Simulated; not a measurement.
The system is NaCrO2.

```
Cr Na O
1.0
     1.49540    0.86337    5.25411
    -1.49540    0.86337    5.25411
     0.00000   -1.72674    5.25411
Cr Na O
1 1 2
Direct
  0.00000 0.00000 0.00000
  0.50000 0.50000 0.50000
  0.73280 0.73280 0.73280
  0.26720 0.26720 0.26720
```

The cell is a database's computed one.

```yaml
Program: an electronic-structure code
Task: relaxation of cell and atoms
Functional: RPBE
Potentials_or_basis: built-in PAW
Cutoff: "420 eV (not typed: the program's choice for these potentials)"
k_mesh: 10 × 10 × 10
Occupations: fermi-dirac, width 0.05 eV
Spin: collinear spin, ferromagnetic start
Starting_moments: "[3.0, 0.0, 0.0, 0.0] μB"
```

At the start: volume 10.18 Å³/atom.

**Question.** Where does the relaxation end?

**Answer.** It ends after 10 steps and the volume is 10.92 Å³/atom (+7.3 %); space group R-3m (No. 166, to 0.05 Å); moment 3.00 μB per cell.

The path:
```csv
step,energy change (eV),largest force (eV/Å),volume (Å³)
1,0.0000,0.0962,40.70
2,-0.0546,0.0529,42.19
3,-0.0656,0.0053,43.35
4,-0.0653,0.0024,43.45
5,-0.0654,0.0038,43.45
6,-0.0792,0.0062,43.45
7,-0.0789,0.0001,43.64
8,-0.0795,0.0001,43.64
9,-0.0795,0.0000,43.66
10,-0.0795,0.0000,43.66
```

Final structure:
```
CELL_PARAMETERS angstrom
1.52604 0.88106 5.41234
-1.52604 0.88106 5.41234
0.00000 -1.76212 5.41234
ATOMIC_POSITIONS crystal
Cr 0.00000 0.00000 0.00000
Na 0.50000 0.50000 0.50000
O 0.73116 0.73116 0.73116
O 0.26884 0.26884 0.26884
```

Caveat: the plane-wave basis is chosen anew once the cell has moved, so the energies of steps on either side of that aren't comparable; the pressure holds a Pulay correction of +0.5 GPa for the finite cutoff; a cell with one magnetic atom can't hold antiferromagnetic order, which such compounds often take; the PAW data sets come from PBE, with cores solved anew for the run's functional, which leaves a small shift of forces and pressure.

Run time: the RPBE cell relaxation behind this (4 atoms in its input) took 38 s (wall time) on 2 threads of AMD EPYC 7R13 (Zen 3), with a peak memory of 0.53 GiB. Command: `dft run input.yaml --threads 2 --pin off --max-ram 5632MiB --backend cpu --events-out ev --progress --plain --runs-dir out`. The host was shared, so the time is rough. The program was a development build.
